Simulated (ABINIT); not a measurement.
# K2S (Fm-3m) in ABINIT: single point with PBEsol

Aim: the single point of K2S with PBEsol.

All numbers are computed with ABINIT 10.8.3 (patched build); they aren't measurements. Logs are shortened: lines on timing, memory, paths and dates and some standing lists are left out, and cuts for length are marked. The log counts tension as positive stress, the text compression.

**1. The crystal as given**

Symmetry: Fm-3m, No. 225, cubic system. Conventional cell: a = 7.414 Å, b = 7.414 Å, c = 7.414 Å, α = 90.00°, β = 90.00°, γ = 90.00°. K (site symmetry -43m) has 4 S at 3.21 Å as nearest neighbours. S (site symmetry m-3m) has 8 K at 3.21 Å as nearest neighbours.

The cell is a database's computed one.

**2. Single point, PBEsol**

File run.abi:

```
pp_dirpath "./"
pseudos "K.upf, S.upf"

acell 5.2424040611 5.2424040611 5.2424040611 Angstrom
rprim
     0.0000000000     0.7071067812     0.7071067812
     0.7071067812     0.0000000000     0.7071067812
     0.7071067812     0.7071067812     0.0000000000
ntypat 2
znucl 19 16
natom 3
typat 1 1 2
xred
     0.2500000000     0.2500000000     0.2500000000
     0.7500000000     0.7500000000     0.7500000000
     0.0000000000     0.0000000000     0.0000000000

ecut 33.0

kptopt 1
ngkpt 4 4 4
nshiftk 1
shiftk 0.0 0.0 0.0

ixc -116133

nband 16
occopt 3
tsmear 0.05 eV

nstep 100
tolvrs 1.0e-10

iomode 3
prtwf 0
prtden 0
prteig 0
prtebands 0
```

Potentials or basis: PseudoDojo NC SR PBEsol v0.4.1 standard.

The run is started by

```
$ abinit run.abi > log 2>&1
```

run.abo:

```text
.Version 10.8.3 of ABINIT
 Symmetries : space group Fm -3 m (#225); Bravais cF (face-center cubic)
================================================================================
 Values of the parameters that define the memory need of the present run
     intxc =       0    ionmov =       0      iscf =       7    lmnmax =       6
     lnmax =       6     mgfft =      54  mpssoang =       3    mqgrid =    3001
     natom =       3  nloc_mem =       1    nspden =       1   nspinor =       1
    nsppol =       1      nsym =      48    n1xccc =    2501    ntypat =       2
    occopt =       3   xclevel =       2
       mpw =        6231          nfft =      157464          nkpt =           8
================================================================================
================================================================================

--------------------------------------------------------------------------------
------------- Echo of variables that govern the present computation ------------
--------------------------------------------------------------------------------
 -outvars: echo values of preprocessed input variables --------
            acell      9.9067079168E+00  9.9067079168E+00  9.9067079168E+00 Bohr
              amu      3.90983000E+01  3.20660000E+01
             ecut      3.30000000E+01 Hartree
              ixc     -116133
         kptrlatt        4    0    0      0    4    0      0    0    4
          kptrlen      3.96268317E+01
            natom           3
            nband          16
            ngfft          54      54      54
             nkpt           8
            nstep         100
             nsym          48
           ntypat           2
           occopt           3
           prtden           0
        prtebands           0
           prteig           0
            prtwf           0
            rprim      0.0000000000E+00  7.0710678120E-01  7.0710678120E-01
                       7.0710678120E-01  0.0000000000E+00  7.0710678120E-01
                       7.0710678120E-01  7.0710678120E-01  0.0000000000E+00
          spgroup         225
           tolvrs      1.00000000E-10
           tsmear      1.83746611E-03 Hartree
            typat      1  1  2
           xangst      1.8534697307E+00  1.8534697307E+00  1.8534697307E+00
                       5.5604091921E+00  5.5604091921E+00  5.5604091921E+00
                       0.0000000000E+00  0.0000000000E+00  0.0000000000E+00
            xcart      3.5025501737E+00  3.5025501737E+00  3.5025501737E+00
                       1.0507650521E+01  1.0507650521E+01  1.0507650521E+01
                       0.0000000000E+00  0.0000000000E+00  0.0000000000E+00
             xred      2.5000000000E-01  2.5000000000E-01  2.5000000000E-01
                       7.5000000000E-01  7.5000000000E-01  7.5000000000E-01
                       0.0000000000E+00  0.0000000000E+00  0.0000000000E+00
            znucl       19.00000   16.00000

[... 108 lines left out ...]
       0.250000000000      0.250000000000      0.250000000000
       0.750000000000      0.750000000000      0.750000000000
       0.000000000000      0.000000000000      0.000000000000
 rms dE/dt=  6.9234E-28; max dE/dt=  9.4243E-28; dE/dt below (all hartree)
    1       0.000000000000     -0.000000000000     -0.000000000000
    2      -0.000000000000     -0.000000000000      0.000000000000
    3       0.000000000000      0.000000000000      0.000000000000

 cartesian coordinates (angstrom) at end:
    1      1.85346973069711     1.85346973069711     1.85346973069711
    2      5.56040919209134     5.56040919209134     5.56040919209134
    3      0.00000000000000     0.00000000000000     0.00000000000000

 cartesian forces (hartree/bohr) at end:
    1      0.00000000000000     0.00000000000000    -0.00000000000000
    2     -0.00000000000000    -0.00000000000000     0.00000000000000
    3     -0.00000000000000     0.00000000000000    -0.00000000000000
 frms,max,avg= 9.2653059E-29 1.6336300E-28   0.000E+00  0.000E+00  0.000E+00 h/b

 cartesian forces (eV/Angstrom) at end:
    1      0.00000000000000     0.00000000000000    -0.00000000000000
    2     -0.00000000000000    -0.00000000000000     0.00000000000000
    3     -0.00000000000000     0.00000000000000    -0.00000000000000
 frms,max,avg= 4.7644119E-27 8.4004633E-27   0.000E+00  0.000E+00  0.000E+00 e/A
 length scales=  9.906707916826  9.906707916826  9.906707916826 bohr
              =  5.242404061100  5.242404061100  5.242404061100 angstroms
 Fermi (or HOMO) energy (hartree) =   0.10173   Average Vxc (hartree)=  -0.27831
 Eigenvalues (hartree) for nkpt=   8  k points:
 kpt#   1, nband= 16, wtk=  0.01563, kpt=  0.0000  0.0000  0.0000 (reduced coord)
  -1.01042   -1.00736   -0.40999   -0.40999   -0.40999   -0.40114   -0.40114   -0.40114
  -0.29550    0.04959    0.04959    0.04959    0.14031    0.25582    0.25582    0.32987
      occupation numbers for kpt#   1
   2.00000    2.00000    2.00000    2.00000    2.00000    2.00000    2.00000    2.00000
   2.00000    2.00000    2.00000    2.00000    0.00000    0.00000    0.00000    0.00000
 prteigrs : prtvol=0 or 1, do not print more k-points.

--- !EnergyTerms
iteration_state     : {dtset: 1, }
comment             : Components of total free energy in Hartree
kinetic             :  2.44214127010765E+01
hartree             :  1.69188067648180E+01
xc                  : -1.58553569163690E+01
Ewald energy        : -4.48800704197145E+01
psp_core            :  8.85590434584595E-01
local_psp           : -6.26521034351578E+01
non_local_psp       :  1.00325378753356E+01
internal            : -7.11291829954265E+01
'-kT*entropy'       : -2.09719647255412E-12
total_energy        : -7.11291829954286E+01
total_energy_eV     : -1.93552367184967E+03
band_energy         : -9.20716691716152E+00
...

 Cartesian components of stress tensor (hartree/bohr^3)
  sigma(1 1)=  2.19432205E-05  sigma(3 2)=  0.00000000E+00
  sigma(2 2)=  2.19432205E-05  sigma(3 1)=  0.00000000E+00
  sigma(3 3)=  2.19432205E-05  sigma(2 1)=  0.00000000E+00

-Cartesian components of stress tensor (GPa)         [Pressure= -6.4559E-01 GPa]
- sigma(1 1)=  6.45591836E-01  sigma(3 2)=  0.00000000E+00
- sigma(2 2)=  6.45591836E-01  sigma(3 1)=  0.00000000E+00
- sigma(3 3)=  6.45591836E-01  sigma(2 1)=  0.00000000E+00

== END DATASET(S) ==============================================================
================================================================================

 -outvars: echo values of variables after computation  --------
            acell      9.9067079168E+00  9.9067079168E+00  9.9067079168E+00 Bohr
           etotal     -7.1129182995E+01
            fcart      1.3133104057E-28  9.6095883343E-30 -1.4414382502E-28
                      -9.9299079455E-29 -2.8828765003E-29  1.6336300168E-28
                      -3.2031961114E-29  1.9219176669E-29 -1.9219176669E-29
            rprim      0.0000000000E+00  7.0710678120E-01  7.0710678120E-01
                       7.0710678120E-01  0.0000000000E+00  7.0710678120E-01
                       7.0710678120E-01  7.0710678120E-01  0.0000000000E+00
           strten      2.1943220512E-05  2.1943220512E-05  2.1943220512E-05
                       0.0000000000E+00  0.0000000000E+00  0.0000000000E+00
           xangst      1.8534697307E+00  1.8534697307E+00  1.8534697307E+00
                       5.5604091921E+00  5.5604091921E+00  5.5604091921E+00
                       0.0000000000E+00  0.0000000000E+00  0.0000000000E+00
             xred      2.5000000000E-01  2.5000000000E-01  2.5000000000E-01
                       7.5000000000E-01  7.5000000000E-01  7.5000000000E-01
                       0.0000000000E+00  0.0000000000E+00  0.0000000000E+00
 Calculation completed.
```

Run time: 28 s. Hardware: 1 thread of Arm Neoverse V2, shared host; peak memory 0.11 GiB.

Results:

```yaml
Free_energy: -1935.5237 eV
Pressure: -0.6 GPa
Band_gap_on_the_k_mesh: 2.27 eV, indirect (least direct gap 2.47 eV)
Valence_electrons_inside_the_program's_atomic_spheres: K 6.94; S 3.85
```
